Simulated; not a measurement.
# CoO (Fm-3m): a series of runs

Runs on CoO. Level: LDA. Tasks: single point, equation of state.

Program: an electronic-structure code. These are calculated values, not measurements. Logs are shortened: lines on timing, memory, paths and dates and some standing lists are left out, and cuts for length are marked.

## 1. The structure

Symmetry: Fm-3m, No. 225, cubic system. The conventional cell has a = 4.263 Å, b = 4.263 Å, c = 4.263 Å, α = 90.00°, β = 90.00°, γ = 90.00°. Around Co (site symmetry m-3m) lie 6 O at 2.13 Å. O (site symmetry m-3m) is surrounded by 6 Co at 2.13 Å.

## 2. Single point, LDA, collinear spin, ferromagnetic start, 9.10 Å³/atom (volume scaled by 0.94)

input.yaml

```yaml
crystal:
  lattice:
    - [0.0, 2.0879877907, 2.0879877907]
    - [2.0879877907, 0.0, 2.0879877907]
    - [2.0879877907, 2.0879877907, 0.0]
  atoms:
    - { symbol: Co, position: [0.0, 0.0, 0.0], spin: 2.0 }
    - { symbol: O, position: [0.5, 0.5, 0.5] }
kpoints:
  mp_grid: { grid: [11, 11, 11] }
scf:
  occupations: { method: fermi_dirac, width: 0.05 }
hamiltonian:
  xc: lda
  pseudopotentials: { kind: all_electron, lapw: { basis_error: 0.001 } }
magnetization:
  spin_polarized: true
output:
  forces: true
  stress: true
  eigenvalues: true
```

Potentials or basis: all-electron LAPW, scalar-relativistic.

Command:

```console
$ dft run input.yaml --threads 2 --pin off --max-ram 6144MiB --backend cpu --events-out ev --progress --plain --runs-dir out
```

The log of the run:

```text
Warning: RAYON_NUM_THREADS=2 ignored (pool sized by the plan → 2); use --threads N
LAPW: plane waves up to 9.932 Å⁻¹, error target 1.0e-3 eV per atom; small_component_spin mean_spin; O in spheres of 0.946 Å, 8 of its electrons in bands, Dirac shells []; Co in spheres of 1.142 Å, 17 of its electrons in bands, Dirac shells [] (how accurate: hamiltonian.pseudopotentials.lapw.basis_error, Limitations)
Engine: dft, aarch64-unknown-linux-gnu
Pseudopotentials: kind: all_electron
Pseudopotential: Co, LAPW, valence charge 17, lapw/all_electron/scalar/gaussian/Co, Koelling and Harmon's equation, gaussian nucleus
Pseudopotential: O, LAPW, valence charge 8, lapw/all_electron/scalar/gaussian/O, Koelling and Harmon's equation, gaussian nucleus
Functional definition: SPW92
  exchange = slater_x
  correlation = pw_c
Crystal: 2 atoms, lattice volume = 18.206 Å³
Basis set: ecut = 375.82554968394663 eV, 307 PW (Γ), exchange–correlation at level 2
Bands: 18, of which v1, the nominal top of the filled ones, is band 13 counted from 1 (12 counted from 0)
Symmetry: 48 space group operations
Space group: Fm-3m (ITA 225), of the structure as read, at distance tolerance 2.6e-5 Å
Magnetic group: BNS 225.116 (UNI 1618), of the structure as read, at distance tolerance 2.6e-5 Å
k-points: 56 of 1331
Non-local potential: Co, projectors of the file, none
Non-local potential: O, projectors of the file, none
Initial density: superposition of atomic densities (chi_scale 0.1, normalization cell, long waves kept (reshape's long-wave potential 0.00 eV rms))
Starting moments: Σ|m| = 2 μB on 1 of 2 sites
Initial wavefunctions: plane waves of lowest kinetic energy (no species holds an atomic orbital)
Functional: x = slater, c = lda
iter 1 solved again at ethr=5.75e-3 eV; its pass at ethr=1.00e-1 eV (dr2=1.44e0 eV) is discarded
SCF iter   1: F=—  HF=-39889.763427 eV  |F-HF|=—  |Δ(HF+E_count)|=         —  Δρ=5.98e-2 (↑5.92e-2 ↓5.98e-2)  dr2=1.44e0  dr2_m=2.76e-1  M=3.000 μB ∫|m|=3.001 μB  β_m=0.30  ethr=5.75e-3  ⟨swp⟩=2.0  Hψ=13213  notcnv=0
Mixer restart at iter 1: flushing history
preconditioner: auto → none  [metal: Δε(μ)=0.009 eV  Ē_g=14.539 eV  σ=0.050 eV  W_gap=0.05  n_scr=8 (ndim 8)  ℏωp=33.7 eV  f_vac=0.000  D(μ)=3.83/eV (n_scr^D=64)  sad-step TF]
SCF iter   2: F=—  HF=-39888.989890 eV  |F-HF|=—  |Δ(HF+E_count)|=   7.74e-1  Δρ=3.02e-2 (↑3.02e-2 ↓2.23e-2)  dr2=2.56e-1  dr2_m=6.34e-2  M=2.787 μB ∫|m|=2.788 μB  β_m=0.40  ethr=5.74e-3  ⟨swp⟩=2.0  Hψ=6032  notcnv=0
SCF iter   3: F=—  HF=-39888.927030 eV  |F-HF|=—  |Δ(HF+E_count)|=         —  Δρ=1.42e-2 (↑1.42e-2 ↓8.22e-3)  dr2=6.19e-2  dr2_m=1.03e-2  M=2.726 μB ∫|m|=2.731 μB  β_m=0.40  ethr=1.02e-3  ⟨swp⟩=2.0  Hψ=6024  notcnv=0
Mixer restart at iter 3: flushing history
SCF iter   4: F=—  HF=-39888.918639 eV  |F-HF|=—  |Δ(HF+E_count)|=         —  Δρ=6.25e-3 (↑6.25e-3 ↓3.05e-3)  dr2=7.60e-3  dr2_m=2.12e-3  M=2.630 μB ∫|m|=2.636 μB  β_m=0.46  ethr=2.48e-4  ⟨swp⟩=2.0  Hψ=5911  notcnv=0
the basis was enlarged: its passes take 653.9 KiB over the memory plan, 2 of 2 planned eigensolver slots
SCF iter   5: F=—  HF=-39888.927605 eV  |F-HF|=—  |Δ(HF+E_count)|=   8.97e-3  Δρ=4.57e-3 (↑4.57e-3 ↓1.71e-3)  dr2=5.84e-3  dr2_m=8.22e-4  M=2.657 μB ∫|m|=2.663 μB  β_m=0.58  ethr=3.04e-5  ⟨swp⟩=2.0  Hψ=5518  notcnv=0
iter 6 solved again at ethr=1.71e-6 eV; its pass at ethr=2.33e-5 eV (dr2=4.28e-4 eV) is discarded
SCF iter   6: F=—  HF=-39888.929939 eV  |F-HF|=—  |Δ(HF+E_count)|=   2.33e-3  Δρ=2.33e-3 (↑1.36e-3 ↓2.33e-3)  dr2=4.28e-4  dr2_m=5.12e-4  M=2.598 μB ∫|m|=2.607 μB  β_m=0.79  ethr=1.71e-6  ⟨swp⟩=2.0  Hψ=9461  notcnv=0
SCF iter   7: F=—  HF=-39888.930039 eV  |F-HF|=—  |Δ(HF+E_count)|=   9.97e-5  Δρ=7.80e-4 (↑3.72e-4 ↓7.80e-4)  dr2=7.86e-5  dr2_m=4.53e-5  M=2.590 μB ∫|m|=2.598 μB  β_m=0.77  ethr=1.71e-6  ⟨swp⟩=2.0  Hψ=5511  notcnv=0
SCF iter   8: F=—  HF=-39888.930012 eV  |F-HF|=—  |Δ(HF+E_count)|=   2.68e-5  Δρ=1.72e-4 (↑1.19e-4 ↓1.72e-4)  dr2=4.66e-6  dr2_m=2.63e-6  M=2.589 μB ∫|m|=2.598 μB  β_m=0.76  ethr=3.14e-7  ⟨swp⟩=2.0  Hψ=5519  notcnv=0
SCF iter   9: F=—  HF=-39888.930013 eV  |F-HF|=—  |Δ(HF+E_count)|=   1.15e-6  Δρ=1.89e-5 (↑1.58e-5 ↓1.89e-5)  dr2=1.13e-7  dr2_m=1.45e-8  M=2.590 μB ∫|m|=2.598 μB  β_m=0.72  ethr=1.86e-8  ⟨swp⟩=2.4  Hψ=5614  notcnv=0
SCF iter  10: F=—  HF=-39888.930013 eV  |F-HF|=—  |Δ(HF+E_count)|=   6.81e-8  Δρ=1.12e-5 (↑1.11e-5 ↓1.12e-5)  dr2=2.00e-9  dr2_m=1.93e-8  M=2.589 μB ∫|m|=2.598 μB  β_m=0.86  ethr=4.51e-10  ⟨swp⟩=3.0  Hψ=5989  notcnv=0
SCF iter  11: F=—  HF=-39888.930013 eV  |F-HF|=—  |Δ(HF+E_count)|=   6.48e-8  Δρ=4.72e-6 (↑4.72e-6 ↓4.69e-6)  dr2=2.86e-9  dr2_m=3.06e-9  M=2.589 μB ∫|m|=2.598 μB  β_m=0.91  ethr=8.02e-12  ⟨swp⟩=3.0  Hψ=6092  notcnv=0
SCF iter  12: F=-39888.930013 eV  HF=-39888.930013 eV  |F-HF|=1.14e-9  |Δ(HF+E_count)|=   1.16e-9  Δρ=1.40e-6 (↑9.17e-7 ↓1.40e-6)  dr2=4.47e-10  dr2_m=1.42e-10  M=2.589 μB ∫|m|=2.598 μB  ethr=8.02e-12  ⟨swp⟩=2.5  Hψ=5628  notcnv=0
SCF 1 converged in 12 iterations: F = -39888.930013 eV  dr2 = 4.47e-10
SCF converged after 12 iterations
Magnetization: 2.5890 μB (13.7945 up, 11.2055 down)
Absolute magnetization: 2.5976 μB (∫|ρ↑−ρ↓|)
Spin contamination: 0.0096 ħ² per cell (⟨S²⟩ above its minimum at these occupations)
Per-site moments (μB) at R_I (Å): [(2.2913453663314147, 1.142212029568996), (0.27286684462119215, 0.945775730017562)]
Free energy (F): -39888.930013 eV
Harris-Foulkes:  -39888.930013 eV  (|F-HF|=1.14e-9)
Internal energy: -39888.894477 eV  (E = F + TS)
E sigma→0 (E₀):  -39888.912245 eV
Entropy (-TS):   -0.035536 eV (-17.768 meV/atom)
Fermi energy:    15.030266 eV
--- Per-component energies (eV) ---
  E_band       = -1255.015525
  E_kinetic    = 40424.103896
  E_xc         = -1779.913550
  E_electrostatic = -78533.084823  (all electrons and nuclei)
  E_smearing   = -0.035536  (= −TS)
  E_closure    = 0.000000  (closes the sum)
  E_atoms      = -39872.808796  (free atoms, spherical and without spin; not in F)
  Σ components = -39888.930013   (vs F -39888.930013, Δ=0.00e0)
  Basis errors (estimates in eV, not in F): energy 3.8e-4 per atom: plane waves 3.3e-4 (1.8e-4 summed), levels above the bands 7.7e-140, relativity 5.3e-9, radial functions 5.0e-5, core shells 1.4e-8; eigenvalues (radial functions only) 9.1e-7; not estimated: angular momenta, meshes, grids; target (lapw.basis_error) 1.0e-3; muffin-tin radii O 0.946 Å, Co 1.142 Å
--- Forces (eV/Å), atoms counted from 1 ---
  atom   1  Co    -0.00000000     0.00000000     0.00000000
  atom   2  O      0.00000000    -0.00000000     0.00000000
  max |Σ_I F_I| component: 1.46e-29 eV/Å
--- Stress (GPa, compression-positive) ---
      -11.775155       0.000000       0.000000
        0.000000     -11.775155       0.000000
        0.000000       0.000000     -11.775155
  P = ⅓ Tr σ = -11.7752 GPa (-117.752 kbar)
--- Band table (eV; the first three rows and the last of 112) ---
  k-point 0 ↑: bands = ["-488.3566", "-80.8076", "-44.4709", "-44.4709", "-44.4709", "-5.7011", "11.3868", "11.3868", "11.3868", "11.9589", "11.9589", "11.9589", "12.0061", "12.0061", "16.1997", "31.7086", "33.3254", "33.3254"]
  k-point 1 ↑: bands = ["-488.3566", "-80.8071", "-44.4750", "-44.4714", "-44.4714", "-5.6027", "10.5799", "10.7289", "10.7289", "12.0288", "12.0288", "12.2443", "12.6998", "12.6998", "16.7564", "30.2156", "33.0569", "33.0569"]
  k-point 2 ↑: bands = ["-488.3566", "-80.8060", "-44.4861", "-44.4729", "-44.4729", "-5.3272", "9.2330", "9.9419", "9.9419", "12.2060", "12.2060", "12.5103", "13.6007", "13.6007", "17.9344", "28.0740", "31.9809", "31.9809"]
  k-point 55 ↓: bands = ["-488.0788", "-78.1922", "-41.9832", "-41.9804", "-41.9644", "-3.6271", "8.6044", "8.6560", "9.4543", "14.3985", "14.7061", "15.2053", "15.5596", "16.2917", "24.0852", "25.4446", "25.5199", "28.9930"]
```

It took 14 s on 2 threads of Arm Neoverse V1, shared host; peak memory 0.43 GiB.

What came out:

```yaml
Free_energy: -39888.9300 eV
Pressure: -11.8 GPa
Band_gap_on_the_k_mesh: none (metal or under the smearing width)
Net_moment: 2.59 μB per cell
Absolute_moment: 2.60 μB per cell
Site_moments: Co +2.29; O +0.27 μB
```

Caveat: a cell with one magnetic atom can't hold antiferromagnetic order, which such compounds often take; semilocal functionals often make such compounds metallic where correlation or magnetic order opens a gap, which also shifts bond lengths.

## 3. Single point, LDA, collinear spin, ferromagnetic start, 9.30 Å³/atom (volume scaled by 0.96)

input.yaml: that of step 2 with these lines changed.

```diff
@@ -2,5 +2,5 @@
   lattice:
-    - [0.0, 2.0879877907, 2.0879877907]
-    - [2.0879877907, 0.0, 2.0879877907]
-    - [2.0879877907, 2.0879877907, 0.0]
+    - [0.0, 2.1026924146, 2.1026924146]
+    - [2.1026924146, 0.0, 2.1026924146]
+    - [2.1026924146, 2.1026924146, 0.0]
   atoms:
```

Potentials or basis: all-electron LAPW, scalar-relativistic.

Command:

```console
$ dft run input.yaml --threads 2 --pin off --max-ram 6144MiB --backend cpu --events-out ev --progress --plain --runs-dir out
```

Run time: 14 s. Hardware: 2 threads of Arm Neoverse V1, shared host; peak memory 0.43 GiB.

Results (log left out):

```
Free energy            : -39888.8993 eV
Pressure               : -13.9 GPa
Band gap on the k mesh : none (metal or under the smearing width)
Net moment             : 2.76 μB per cell
Absolute moment        : 2.77 μB per cell
Site moments           : Co +2.42; O +0.31 μB
```

Caveat: a cell with one magnetic atom can't hold antiferromagnetic order, which such compounds often take; semilocal functionals often make such compounds metallic where correlation or magnetic order opens a gap, which also shifts bond lengths.

## 4. Single point, LDA, collinear spin, ferromagnetic start, 9.49 Å³/atom (volume scaled by 0.98)

input.yaml: that of step 3 with these lines changed.

```diff
@@ -2,5 +2,5 @@
   lattice:
-    - [0.0, 2.1026924146, 2.1026924146]
-    - [2.1026924146, 0.0, 2.1026924146]
-    - [2.1026924146, 2.1026924146, 0.0]
+    - [0.0, 2.1171941998, 2.1171941998]
+    - [2.1171941998, 0.0, 2.1171941998]
+    - [2.1171941998, 2.1171941998, 0.0]
   atoms:
```

Command:

```console
$ dft run input.yaml --threads 2 --pin off --max-ram 6144MiB --backend cpu --events-out ev --progress --plain --runs-dir out
```

It took 13 s on 2 threads of Arm Neoverse V1, shared host; peak memory 0.43 GiB.

Results (log left out):

```
Free energy            : -39888.8624 eV
Pressure               : -16.7 GPa
Band gap on the k mesh : none (metal or under the smearing width)
Net moment             : 2.83 μB per cell
Absolute moment        : 2.84 μB per cell
Site moments           : Co +2.47; O +0.33 μB
```

Caveat: a cell with one magnetic atom can't hold antiferromagnetic order, which such compounds often take; semilocal functionals often make such compounds metallic where correlation or magnetic order opens a gap, which also shifts bond lengths.

## 5. Single point, LDA, collinear spin, ferromagnetic start, 9.68 Å³/atom

input.yaml: that of step 4 with these lines changed.

```diff
@@ -2,5 +2,5 @@
   lattice:
-    - [0.0, 2.1171941998, 2.1171941998]
-    - [2.1171941998, 0.0, 2.1171941998]
-    - [2.1171941998, 2.1171941998, 0.0]
+    - [0.0, 2.1315, 2.1315]
+    - [2.1315, 0.0, 2.1315]
+    - [2.1315, 2.1315, 0.0]
   atoms:
```

Command:

```console
$ dft run input.yaml --threads 2 --pin off --max-ram 6144MiB --backend cpu --events-out ev --progress --plain --runs-dir out
```

Run time: 13 s. Hardware: 2 threads of Arm Neoverse V1, shared host; peak memory 0.43 GiB.

Results (log left out):

| Item | Value |
| --- | --- |
| Free energy | -39888.8188 eV |
| Pressure | -19.3 GPa |
| Band gap on the k mesh | none (metal or under the smearing width) |
| Net moment | 2.88 μB per cell |
| Absolute moment | 2.89 μB per cell |
| Site moments | Co +2.52; O +0.34 μB |

Caveat: a cell with one magnetic atom can't hold antiferromagnetic order, which such compounds often take; semilocal functionals often make such compounds metallic where correlation or magnetic order opens a gap, which also shifts bond lengths.

## 6. Single point, LDA, collinear spin, ferromagnetic start, 9.88 Å³/atom (volume scaled by 1.02)

input.yaml: that of step 5 with these lines changed.

```diff
@@ -2,5 +2,5 @@
   lattice:
-    - [0.0, 2.1315, 2.1315]
-    - [2.1315, 0.0, 2.1315]
-    - [2.1315, 2.1315, 0.0]
+    - [0.0, 2.1456163054, 2.1456163054]
+    - [2.1456163054, 0.0, 2.1456163054]
+    - [2.1456163054, 2.1456163054, 0.0]
   atoms:
```

Potentials or basis: all-electron LAPW, scalar-relativistic.

Command:

```console
$ dft run input.yaml --threads 2 --pin off --max-ram 6144MiB --backend cpu --events-out ev --progress --plain --runs-dir out
```

It took 13 s on 2 threads of Arm Neoverse V1, shared host; peak memory 0.42 GiB.

It converged, with:

* Free energy: -39888.7692 eV
* Pressure: -21.6 GPa
* Band gap on the k mesh: none (metal or under the smearing width)
* Net moment: 2.93 μB per cell
* Absolute moment: 2.94 μB per cell
* Site moments: Co +2.55; O +0.35 μB

Caveat: a cell with one magnetic atom can't hold antiferromagnetic order, which such compounds often take; semilocal functionals often make such compounds metallic where correlation or magnetic order opens a gap, which also shifts bond lengths.

## 7. Single point, LDA, collinear spin, ferromagnetic start, 10.07 Å³/atom (volume scaled by 1.04)

input.yaml: that of step 6 with these lines changed.

```diff
@@ -2,5 +2,5 @@
   lattice:
-    - [0.0, 2.1456163054, 2.1456163054]
-    - [2.1456163054, 0.0, 2.1456163054]
-    - [2.1456163054, 2.1456163054, 0.0]
+    - [0.0, 2.1595492692, 2.1595492692]
+    - [2.1595492692, 0.0, 2.1595492692]
+    - [2.1595492692, 2.1595492692, 0.0]
   atoms:
```

Command:

```console
$ dft run input.yaml --threads 2 --pin off --max-ram 6144MiB --backend cpu --events-out ev --progress --plain --runs-dir out
```

Run time: 13 s. Hardware: 2 threads of Arm Neoverse V1, shared host; peak memory 0.42 GiB.

The run converged. Its results:

```yaml
Free_energy: -39888.7142 eV
Pressure: -23.8 GPa
Band_gap_on_the_k_mesh: none (metal or under the smearing width)
Net_moment: 2.97 μB per cell
Absolute_moment: 2.98 μB per cell
Site_moments: Co +2.58; O +0.36 μB
```

Caveat: a cell with one magnetic atom can't hold antiferromagnetic order, which such compounds often take; semilocal functionals often make such compounds metallic where correlation or magnetic order opens a gap, which also shifts bond lengths.

## 8. Single point, LDA, collinear spin, ferromagnetic start, 10.27 Å³/atom (volume scaled by 1.06)

input.yaml: that of step 7 with these lines changed.

```diff
@@ -2,5 +2,5 @@
   lattice:
-    - [0.0, 2.1595492692, 2.1595492692]
-    - [2.1595492692, 0.0, 2.1595492692]
-    - [2.1595492692, 2.1595492692, 0.0]
+    - [0.0, 2.173304731, 2.173304731]
+    - [2.173304731, 0.0, 2.173304731]
+    - [2.173304731, 2.173304731, 0.0]
   atoms:
```

Command:

```console
$ dft run input.yaml --threads 2 --pin off --max-ram 6144MiB --backend cpu --events-out ev --progress --plain --runs-dir out
```

It took 13 s on 2 threads of Arm Neoverse V1, shared host; peak memory 0.42 GiB.

The run converged. Its results:

```yaml
Free_energy: -39888.6540 eV
Pressure: -25.9 GPa
Band_gap_on_the_k_mesh: none (metal or under the smearing width)
Net_moment: 2.98 μB per cell
Absolute_moment: 3.00 μB per cell
Site_moments: Co +2.60; O +0.37 μB
```

Caveat: a cell with one magnetic atom can't hold antiferromagnetic order, which such compounds often take; semilocal functionals often make such compounds metallic where correlation or magnetic order opens a gap, which also shifts bond lengths.

## 9. Equation of state, LDA, collinear spin, ferromagnetic start

Potentials or basis: all-electron LAPW, scalar-relativistic.

No new run: the results of the series are fitted here.

What came out:

```yaml
Equilibrium_volume: "8.44 Å³/atom (rough: see the caveat)"
Bulk_modulus: 155 GPa (rough)
```

Energy against volume, from the lowest point:
```csv
volume (Å³/atom),energy (meV/atom)
9.103,0.00
9.297,15.34
9.490,33.82
9.684,55.63
9.878,80.40
10.071,107.92
10.265,138.01
```

Caveat: the fit is doubtful: noisy points or a state that changes with volume; the minimum lies near or beyond the end of the volumes run.
